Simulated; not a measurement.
## Calculated ¹³⁷Ba NMR of the central transition for BaTiO₃

Cell: an entry of the Crystallography Open Database (COD) whose atoms were relaxed with PBE, the cell held.

```yaml
crystal:
  lattice:
    - [3.98410, 0.00000, 0.00000]
    - [0.00000, 2.83705, 2.84580]
    - [0.00000, -2.83705, 2.84580]
  atoms:
    - { symbol: Ba, position: [0.00000, 0.00671, 0.00671] }
    - { symbol: Ti, position: [0.50000, 0.52029, 0.52029] }
    - { symbol: O, position: [0.00000, 0.49180, 0.49180] }
    - { symbol: O, position: [0.50000, 0.49323, 0.98419] }
    - { symbol: O, position: [0.50000, 0.98419, 0.49323] }
```

Sites (sets of like atoms) are named by element and the number of their first atom in this list.

Level of theory: DFT, PBE, plane waves and PAW, scalar-relativistic, 420 eV cutoff, Γ-centred 8×8×8 k-points, Fermi–Dirac smearing 0.02 eV.

¹³⁷Ba has I = 3/2 and Q = 236.0 mb (Pyykkö 2018); at 23.5 T its Larmor frequency is ν₀ = 111.9 MHz (from the bare nuclear moment; shielding lowers the observed one by a per cent or two). Only the quadrupole interaction is simulated: positions count from each site's isotropic chemical shift, and J coupling is left out, as are shift anisotropy and dipolar coupling, which fast spinning averages.

Question: Simulate the second-order pattern (fast magic-angle spinning, Gaussian broadening 0.3 kHz) of site Ba (12 O at 2.76–2.93 Å).

Answer: The calculation gives C_Q = 3.15 MHz and η = 0.50, so ν_Q = 1.58 MHz and the centre of gravity lies at -21.5 ppm (-2.41 kHz).

| offset (kHz) | height |
| --- | --- |
| -6.073 | 0 |
| -5.873 | 2 |
| -5.672 | 7 |
| -5.471 | 9 |
| -5.270 | 9 |
| -5.070 | 10 |
| -4.869 | 10 |
| -4.668 | 16 |
| -4.468 | 27 |
| -4.267 | 32 |
| -4.066 | 35 |
| -3.866 | 38 |
| -3.665 | 43 |
| -3.464 | 53 |
| -3.264 | 82 |
| -3.063 | 100 |
| -2.862 | 84 |
| -2.662 | 75 |
| -2.461 | 73 |
| -2.260 | 75 |
| -2.059 | 83 |
| -1.859 | 97 |
| -1.658 | 90 |
| -1.457 | 72 |
| -1.257 | 63 |
| -1.056 | 56 |
| -0.855 | 52 |
| -0.655 | 48 |
| -0.454 | 44 |
| -0.253 | 29 |
| -0.053 | 7 |
| 0.148 | 0 |

Without spin–orbit coupling (the program notes it for Ba) the gradients can shift by some per cent, and by up to a factor of two, as the program warns.

The run behind this (5 atoms in its input) took 78 s (wall time) on one thread of Intel Xeon Platinum 8488C (Sapphire Rapids), with a peak memory of 0.58 GiB. The command was `dft run input.yaml --threads 1 --pin off --max-ram 3072MiB --backend cpu --events-out ev --progress --plain --runs-dir out`. The host was shared, so the time is rough. The program was a development build.
